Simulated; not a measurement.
# Mg2SiNi3 (R-3m) in the unnamed code: convergence with n extra bands

Aim: find how far n extra bands must go before the results for Mg2SiNi3 settle, at r2SCAN. This setting moves, with any that are tied to it; all else stays.

Program: the unnamed code. These are calculated values, not measurements. Logs are shortened: lines on timing, memory, paths and dates and some standing lists are left out, and cuts for length are marked.

## 1. The crystal as given

It takes space group R-3m (No. 166, trigonal). The conventional cell has a = 4.949 Å, b = 4.949 Å, c = 10.965 Å, α = 90.00°, β = 90.00°, γ = 120.00°. Around Ni (site symmetry 2/m) lie 2 Si at 2.32 Å and 4 Ni at 2.47 Å. Si (site symmetry -3m) is surrounded by 6 Ni at 2.32 Å. Mg (site symmetry 3m) is surrounded by 9 Ni at 2.69 to 2.83 Å and 4 Mg at 2.75 to 3.00 Å and 3 Si at 2.89 Å.

The cell comes from a database or a generator and needn't be the stable form of this composition.

## 2. With n extra bands 2

Input file input.yaml:

```yaml
crystal:
  lattice:
    - [2.474346759, 1.4285647674, 3.6550155057]
    - [-2.474346759, 1.4285647674, 3.6550155057]
    - [0.0, -2.8571295347, 3.6550155057]
  atoms:
    - { symbol: Ni, position: [0.0, 0.5, 0.5], spin: 1.0 }
    - { symbol: Ni, position: [0.5, 0.0, 0.5], spin: 1.0 }
    - { symbol: Ni, position: [0.5, 0.5, 0.0], spin: 1.0 }
    - { symbol: Si, position: [0.5, 0.5, 0.5] }
    - { symbol: Mg, position: [0.874689, 0.874689, 0.874689] }
    - { symbol: Mg, position: [0.125311, 0.125311, 0.125311] }
hamiltonian:
  xc: r2scan
  pseudopotentials: { kind: paw, source: jth }
magnetization:
  spin_polarized: true
kpoints:
  mp_grid: { grid: [6, 6, 6] }
scf:
  occupations: { method: fermi_dirac, width: 0.05 }
  n_extra_bands: 2
output:
  forces: true
  stress: true
  eigenvalues: true
```

Potentials or basis: JTH PAW.

Run with:

```console
dft run input.yaml --threads 2 --pin off --max-ram 5632MiB --backend cpu --events-out ev --progress --plain --runs-dir out
```

Run time: 6.9 min. Hardware: 2 threads of Arm Neoverse V2, shared host; peak memory 4.9 GiB.

Results:

```yaml
Free_energy: -22028.3413 eV
Pressure: 0.7 GPa
Band_gap_on_the_k_mesh: none (metal or under the smearing width)
Net_moment: 0.00 μB per cell
Absolute_moment: 0.00 μB per cell
```

## 3. With n extra bands 4

Changes to input.yaml since step 2:

```diff
@@ -21,3 +21,3 @@
   occupations: { method: fermi_dirac, width: 0.05 }
-  n_extra_bands: 2
+  n_extra_bands: 4
 output:
```

Potentials or basis: JTH PAW.

Run with:

```console
dft run input.yaml --threads 2 --pin off --max-ram 5632MiB --backend cpu --events-out ev --progress --plain --runs-dir out
```

Wall time 6.8 min (2 threads of Arm Neoverse V2, shared host); peak memory 4.9 GiB.

What came out:

```yaml
Free_energy: -22028.3413 eV
Pressure: 0.7 GPa
Band_gap_on_the_k_mesh: none (metal or under the smearing width)
Net_moment: 0.00 μB per cell
Absolute_moment: 0.00 μB per cell
```

## 4. With n extra bands 8

Changes to input.yaml since step 3:

```diff
@@ -21,3 +21,3 @@
   occupations: { method: fermi_dirac, width: 0.05 }
-  n_extra_bands: 4
+  n_extra_bands: 8
 output:
```

Potentials or basis: JTH PAW.

Run with:

```console
dft run input.yaml --threads 2 --pin off --max-ram 5632MiB --backend cpu --events-out ev --progress --plain --runs-dir out
```

The log of the run:

```text
Warning: the checks of this Ni dataset prove no rule for summing its radial tables, as where they were carried onto another mesh than they were made on, and Gregory's rule is taken, under which a leading mesh point left out moves its sums only by what lay on the interval it spanned. That does not make them correct, and they differ from Quantum ESPRESSO's on this file; a re-export a fraction of a mesh step off can move them. hamiltonian.pseudopotentials.radial_quadrature: simpson_from_first_knot sums it by `pw.x`'s rule; on a PAW file no value gives `pw.x`'s numbers. What more to know: hamiltonian.pseudopotentials.radial_quadrature, in the input reference
Warning: the checks of this Si dataset prove no rule for summing its radial tables, as where they were carried onto another mesh than they were made on, and Gregory's rule is taken, under which a leading mesh point left out moves its sums only by what lay on the interval it spanned. That does not make them correct, and they differ from Quantum ESPRESSO's on this file; a re-export a fraction of a mesh step off can move them. hamiltonian.pseudopotentials.radial_quadrature: simpson_from_first_knot sums it by `pw.x`'s rule; on a PAW file no value gives `pw.x`'s numbers. What more to know: hamiltonian.pseudopotentials.radial_quadrature, in the input reference
Warning: the checks of this Mg dataset prove no rule for summing its radial tables, as where they were carried onto another mesh than they were made on, and Gregory's rule is taken, under which a leading mesh point left out moves its sums only by what lay on the interval it spanned. That does not make them correct, and they differ from Quantum ESPRESSO's on this file; a re-export a fraction of a mesh step off can move them. hamiltonian.pseudopotentials.radial_quadrature: simpson_from_first_knot sums it by `pw.x`'s rule; on a PAW file no value gives `pw.x`'s numbers. What more to know: hamiltonian.pseudopotentials.radial_quadrature, in the input reference
Warning: the band count 47 (scf.n_extra_bands) hosts the net moment |M| = 3.0000 μB (N_el = 78) but caps the reachable moment at 2·n_bands − N_el = 16.0000 μB, below the 49 bands that the automatic rule leaves for it — a moment growing past the seed, or the majority channel's smearing tail, pins there with fewer empty majority states than that count leaves; raise or omit scf.n_extra_bands unless the cap is intended
Warning: RAYON_NUM_THREADS=2 ignored (pool sized by the plan → 2); use --threads N
scf.n_extra_bands = 8 over 39 filled bands (N_el = 78.0): the run solves 47 bands
Engine: dft, aarch64-unknown-linux-gnu
Pseudopotentials: kind: paw
Pseudopotential: Ni, paw, valence charge 18, recommended cutoff 2400 eV (normal), Ni.paw
Pseudopotential: Si, paw, valence charge 4, recommended cutoff 390 eV (normal), Si.paw
Pseudopotential: Mg, paw, valence charge 10, recommended cutoff 900 eV (normal), Mg.paw
Functional definition: r2SCAN
  parameter k0 = 0.174
  parameter k1 = 0.065
  parameter a1 = 4.9479
  exchange = r2scan_x(k0 = k0, k1 = k1, a1 = a1)
  correlation = r2scan_c
Crystal: 6 atoms, lattice volume = 77.518 Å³
Basis set: ecut = 2400 eV, 20717 PW (Γ), exchange–correlation on 384×384×384 points (64 copies of the dense FFT grid, shifted against one another)
Bands: 47, of which v1, the nominal top of the filled ones, is band 39 counted from 1 (38 counted from 0)
Symmetry: 12 space group operations
Space group: R-3m (ITA 166), of the structure as read, at distance tolerance 4.3e-5 Å
Magnetic group: BNS 166.97 (UNI 1327), of the structure as read, at distance tolerance 4.3e-5 Å
k-points: 32 of 216
Non-local potential: Ni, projectors of the file, l = 0: 2, l = 1: 2, l = 2: 2
Non-local potential: Si, projectors of the file, l = 0: 2, l = 1: 2
[... 55 lines left out ...]
Free energy (F): -22028.341311 eV
Harris-Foulkes:  -22028.341311 eV  (|F-HF|=1.96e-10)
Internal energy: -22028.322655 eV  (E = F + TS)
E sigma→0 (E₀):  -22028.331983 eV
Entropy (-TS):   -0.018656 eV (-3.109 meV/atom)
Fermi energy:    14.015486 eV
--- Per-component energies (eV) ---
  E_band       = -1670.858754
  E_kinetic    = 2609.994364
  E_local      = -14033.504317  (includes V_loc(G=0)·N_el)
  E_nonlocal   = -1199.714473
  E_hartree    = 5115.797739
  E_xc         = -649.207720
  E_vxc        = -941.879554  (∫ρ·V_xc dr)
  E_paw        = -4266.504979  (= ΣΔE_a)
  E_vpaw       = 1582.899638  (= ΣTr[D̂ρ^β])
  E_aug_tail   = 0.000232  (compensation charges beyond the density's cutoff)
  E_vtau       = 79.750034  (kinetic-family band-sum trace: ∫τ·v_τ [+ j·A + Jᵃ·Aᵃ] dr)
  E_ewald      = -9604.156409
  E_core_change = -1.027092  (= ΣΔE_core)
  E_smearing   = -0.018656  (= −TS)
  E_closure    = -0.000000  (closes the sum)
  Σ components = -22028.341311   (vs F -22028.341311, Δ=0.00e0)
--- Forces (eV/Å), atoms counted from 1 ---
  atom   1  Ni    -0.00000000    -0.00000000     0.00000000
  atom   2  Ni     0.00000000    -0.00000000    -0.00000000
  atom   3  Ni     0.00000000    -0.00000000    -0.00000000
  atom   4  Si     0.00000000     0.00000000     0.00000000
  atom   5  Mg    -0.00000000     0.00000000     0.00107313
  atom   6  Mg     0.00000000    -0.00000000    -0.00107313
  max |Σ_I F_I| component: 2.17e-19 eV/Å
--- Stress (GPa, compression-positive) ---
        0.590161      -0.000000      -0.000000
       -0.000000       0.590161       0.000000
       -0.000000       0.000000       0.821387
  P = ⅓ Tr σ = 0.6672 GPa (6.672 kbar)
--- Band table (eV; the first three rows and the last of 64) ---
  k-point 0 ↑: bands = ["-92.7431", "-92.7241", "-92.7241", "-64.1215", "-64.1141", "-51.8704", "-51.7801", "-51.7801", "-51.6258", "-51.5992", "-51.5992", "-51.5284", "-51.5284", "-51.5195", "-29.2456", "-29.2365", "-29.2365", "-29.2194", "-29.2194", "-29.2026", "2.7862", "8.9419", "10.0553", "10.9085", "10.9085", "10.9256", "10.9862", "10.9862", "11.6435", "11.6435", "11.6657", "12.1330", "12.1330", "12.9201", "12.9201", "12.9303", "13.0709", "13.0709", "14.0668", "14.9287", "16.4522", "16.8441", "16.8441", "17.2113", "17.2113", "19.4627", "20.6091"]
  k-point 1 ↑: bands = ["-92.7420", "-92.7253", "-92.7241", "-64.1213", "-64.1143", "-51.8639", "-51.7840", "-51.7793", "-51.6225", "-51.5981", "-51.5946", "-51.5356", "-51.5310", "-51.5224", "-29.2459", "-29.2370", "-29.2366", "-29.2194", "-29.2189", "-29.2024", "3.0083", "8.7160", "10.1115", "10.2673", "10.7341", "10.8665", "10.9614", "11.0342", "11.3388", "11.6486", "11.8643", "12.1449", "12.5593", "12.8278", "12.8820", "12.9540", "13.0781", "13.1175", "13.8652", "14.6732", "16.1684", "16.4971", "16.9442", "17.4501", "18.2470", "19.9298", "20.3695"]
  k-point 2 ↑: bands = ["-92.7391", "-92.7281", "-92.7241", "-64.1207", "-64.1149", "-51.8481", "-51.7946", "-51.7778", "-51.6154", "-51.5925", "-51.5815", "-51.5539", "-51.5436", "-51.5245", "-29.2464", "-29.2379", "-29.2369", "-29.2192", "-29.2180", "-29.2020", "3.5832", "7.6909", "9.8674", "10.2143", "10.4648", "10.6707", "11.0703", "11.3541", "11.3608", "11.6419", "12.0440", "12.1667", "12.2371", "12.3563", "12.6606", "12.9425", "13.1532", "13.4135", "13.6312", "14.6807", "15.5481", "16.1545", "18.0181", "18.2783", "18.5178", "21.0294", "22.1525"]
  k-point 31 ↓: bands = ["-92.7431", "-92.7241", "-92.7241", "-64.1179", "-64.1177", "-51.8710", "-51.7799", "-51.7799", "-51.6261", "-51.5993", "-51.5993", "-51.5283", "-51.5283", "-51.5195", "-29.2460", "-29.2410", "-29.2410", "-29.2150", "-29.2150", "-29.2029", "4.8546", "6.4973", "9.2928", "9.2928", "9.8946", "10.3687", "11.3230", "11.3230", "11.7247", "11.7407", "12.0170", "12.0170", "12.8339", "12.8339", "12.8482", "13.0799", "13.0799", "13.2292", "13.2292", "14.0661", "15.5594", "15.5594", "18.0436", "19.3349", "19.3349", "21.8214", "21.9155"]
```

It took 7.6 min on 2 threads of Arm Neoverse V2, shared host; peak memory 4.9 GiB.

Results:

| Quantity | Value |
| --- | --- |
| Free energy | -22028.3413 eV |
| Pressure | 0.7 GPa |
| Band gap on the k mesh | none (metal or under the smearing width) |
| Net moment | 0.00 μB per cell |
| Absolute moment | 0.00 μB per cell |

## 5. With n extra bands 16

Changes to input.yaml since step 4:

```diff
@@ -21,3 +21,3 @@
   occupations: { method: fermi_dirac, width: 0.05 }
-  n_extra_bands: 8
+  n_extra_bands: 16
 output:
```

Run with:

```console
dft run input.yaml --threads 2 --pin off --max-ram 5632MiB --backend cpu --events-out ev --progress --plain --runs-dir out
```

Run time: 99 s. Hardware: 2 threads of Arm Neoverse V2, shared host.

The run was cut off at its time limit.

## 6. Result

```csv
n extra bands,"energy less the tightest run, at zero smearing (meV/atom)",SCF cycles,CPU time (s),peak memory (GiB)
2,0.00,27,810,4.9
4,0.00,27,800,4.9
8,0.00,29,890,4.9
16,timed out after 99 s,-,-,-
```

Against the tightest run, the energy stays within 1 meV/atom from 2 on. The tightest run that finished is the yardstick and may itself not be fully converged.

Caveats: the magnetic or orbital state may not be the lowest; the starting moments weren't kept.
